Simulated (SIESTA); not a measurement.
**GdAlO3: single point with PBEsol**

GdAlO3:

```
Gd Al O
1.0
     3.73533    0.00000    0.00000
     0.00000    3.73533    0.00000
     0.00000    0.00000    3.73533
Gd Al O
1 1 3
Direct
  0.00000 0.00000 0.00000
  0.50000 0.50000 0.50000
  0.50000 0.50000 0.00000
  0.50000 0.00000 0.50000
  0.00000 0.50000 0.50000
```

The cell comes from a database or a generator and needn't be the stable form of this composition.

```json
{
  "Program": "SIESTA 5.4.2",
  "Task": "single point",
  "Functional": "PBEsol",
  "Potentials or basis": "PseudoDojo 0.4 standard with PseudoDojo 3+ lanthanides (4f in the core) (PBE and PBEsol files)",
  "Basis": "DZP (energy shift 0.003 Ry; two zetas on semicore shells)",
  "Grid cutoff": "800 Ry",
  "Energy shift": "0.003 Ry",
  "k mesh": "7 × 7 × 7",
  "Occupations": "fermi-dirac, width 0.05 eV",
  "Spin": "collinear spin, ferromagnetic start",
  "Starting moments": "[7.0, 0.0, 0.0, 0.0, 0.0] μB"
}
```

The pressure is -5.5 GPa. The band gap on the k mesh is 2.84 eV, indirect (least direct gap 3.30 eV). The net moment is 0.00 μB per cell, the hirshfeld charges are Gd +0.64; Al +0.20; O -0.28 e and the voronoi charges are Gd +0.60; Al +0.32; O -0.31 e.

Levels at points of the mesh, in eV from the valence-band top:
Spin up:
| k point | band 12 | band 13 | band 14 | band 15 | band 16 | band 17 | band 18 | band 19 | band 20 | band 21 |
| --- | --- | --- | --- | --- | --- | --- | --- | --- | --- | --- |
| (0.00, 0.00, 0.00) | -1.34 | -1.34 | -0.46 | -0.46 | -0.46 | 2.84 | 2.84 | 4.85 | 4.85 | 4.85 |
Spin down:
| k point | band 14 | band 15 | band 16 | band 17 | band 18 | band 19 |
| --- | --- | --- | --- | --- | --- | --- |
| (0.00, 0.00, 0.00) | -0.46 | -0.46 | -0.46 | 2.84 | 2.84 | 4.85 |

Run time: 5.3 min on 1 thread of Arm Neoverse V2 (shared host), peak memory 0.58 GiB.

Caveat: Mulliken charges of long-ranged orbitals can have an unphysical sign; the potentials were made for another functional, which shifts forces and pressure; spin-orbit coupling is left out, which moves the levels of the heavy elements; an odd mesh through Γ misses points on the zone boundary, where band edges often lie; the 4f electrons are frozen in the core as for a trivalent ion, so they carry no moment and show no levels; the basis of atomic orbitals isn't converged, which shifts pressures, moduli and gaps. Expect the measured gap to be larger: semilocal functionals such as PBEsol lack the derivative discontinuity.
